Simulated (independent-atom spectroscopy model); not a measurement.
Simulated microprobe data: single-scattering Monte Carlo (8000 tracks, Dirac elastic cross sections, Joy-Luo stopping), k-ratios against notional pure-element standards, absorption on the way out, no fluorescence or Coster-Kronig feeding. H to Be give no line.

Problem. At 10 keV and take-off angle 40° a compound of density 13.482 g/cm³ gives the k-ratios Bi Mα 0.637, Ir Mα 0.309. It holds only these elements. What is its simplest formula?

Solution. The composition follows by iterating the matrix correction: Bi₂Ir, with mass fractions Bi 68.5 %, Ir 31.5 %. The matrix corrections, mass fraction over k-ratio, are Bi 1.08, Ir 1.02; the escaping fractions of the generated X-rays are Bi 0.83, Ir 0.83.

Run: 0.35 s of CPU time on 1 thread of Intel(R) Xeon(R) Processor @ 2.60GHz (shared host), peak memory 0.87 GiB. The time includes the standards where they had not yet been cached.
